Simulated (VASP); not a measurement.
## CdSnAs2: band structure with PBE

**Measured values to compare with.**

From a printed reference work, data compilation, original work of 1975, for a bulk crystal of CdSnAs2 at 300 K: band gap 0.26 eV (direct).

Crystal: CdSnAs2.

```
Cd Sn As
1.0
    -3.05633    3.05633    6.00242
     3.05633   -3.05633    6.00242
     3.05633    3.05633   -6.00242
Cd Sn As
2 2 4
Direct
  0.00000 0.00000 0.00000
  0.75000 0.25000 0.50000
  0.25000 0.75000 0.50000
  0.50000 0.50000 0.00000
  0.62354 0.62500 0.49854
  0.37500 0.87354 0.99854
  0.12646 0.12500 0.50146
  0.87500 0.37646 0.00146
```

The cell is a database's computed one.

```yaml
Program: VASP 6.6.1
Task: band structure
Functional: PBE
Potentials_or_basis: VASP PAW PBE potentials, release 64 (Cd, Sn_d, As)
Cutoff: 520 eV
k_mesh: 8 × 8 × 8
Occupations: gaussian, width 0.03 eV
Spin: no spin polarisation
Further_INCAR_settings: ALGO = Fast; EDIFF = 1e-06
```

* Pressure: 2.7 GPa
* Largest force: 0.036 eV/Å
* Band gap on the k mesh: 0.11 eV, direct
* Band gap along the path: 0.01 eV, indirect (least direct gap 0.03 eV)

Forces on the atoms (eV/Å):
```
Cd   0.000  0.000  0.000
Cd   0.000  0.000  0.000
Sn   0.000  0.000  0.000
Sn   0.000  0.000  0.000
As   0.000 -0.036  0.000
As  -0.036  0.000  0.000
As   0.000  0.036  0.000
As   0.036  0.000  0.000
```

Levels at the corners of the path, in eV from the valence-band top:
```
point  band 33  band 34  band 35  band 36  band 37  band 38  band 39  band 40
    Γ    -2.18    -0.42    -0.10    -0.10     0.01     1.34     1.76     3.03
    X    -1.06    -1.06    -0.68    -0.68     0.60     0.60     2.40     2.40
    X    -1.06    -1.06    -0.68    -0.68     0.60     0.60     2.40     2.40
    Y    -1.15    -1.15    -0.98    -0.98     0.96     0.96     2.94     2.94
    Y    -1.15    -1.15    -0.98    -0.98     0.96     0.96     2.94     2.94
    S    -2.00    -1.72    -1.03    -0.73     1.46     1.95     1.96     2.78
    S    -2.00    -1.72    -1.03    -0.73     1.46     1.95     1.96     2.78
    Γ    -2.18    -0.42    -0.10    -0.10     0.01     1.34     1.76     3.03
    Γ    -2.18    -0.42    -0.10    -0.10     0.01     1.34     1.76     3.03
    Z    -1.64    -1.64    -1.15    -1.15     1.40     1.40     1.43     1.43
    Z    -1.64    -1.64    -1.15    -1.15     1.40     1.40     1.43     1.43
   S1    -2.00    -1.72    -1.03    -0.73     1.46     1.95     1.96     2.78
   S1    -2.00    -1.72    -1.03    -0.73     1.46     1.95     1.96     2.78
    N    -2.11    -1.57    -1.34    -0.82     1.83     2.12     2.49     3.35
    N    -2.11    -1.57    -1.34    -0.82     1.83     2.12     2.49     3.35
    P    -1.04    -1.04    -0.97    -0.97     1.25     1.25     2.06     2.06
    P    -1.04    -1.04    -0.97    -0.97     1.25     1.25     2.06     2.06
   Y1    -1.15    -1.15    -0.98    -0.98     0.96     0.96     2.94     2.94
   Y1    -1.15    -1.15    -0.98    -0.98     0.96     0.96     2.94     2.94
    Z    -1.64    -1.64    -1.15    -1.15     1.40     1.40     1.43     1.43
    X    -1.06    -1.06    -0.68    -0.68     0.60     0.60     2.40     2.40
    P    -1.04    -1.04    -0.97    -0.97     1.25     1.25     2.06     2.06
```

It took 19 min on 2 MPI ranks on Intel(R) Xeon(R) Platinum 8375C CPU @ 2.90GHz (Ice Lake) (shared host), peak memory 0.89 GiB a rank.

A measured gap of CdSnAs2 is 0.26 eV (direct; 300 K; a printed reference work, data compilation, original work of 1975); the calculated 0.01 eV misses it by -0.25 eV. 2 values of this kind are on record (0.26 to 0.278 eV); this one was drawn at random. Spin-orbit coupling on As, Cd, Sn is left out. The value is that of PBE, without temperature or zero-point motion. Semilocal functionals fall short of measured gaps as a rule. The cell is a database's relaxed one, not the measured one, which moves gaps too.

Caveat: spin-orbit coupling is left out, which moves the levels of the heavy elements; the mesh misses the band edges, which the band path finds closer together.
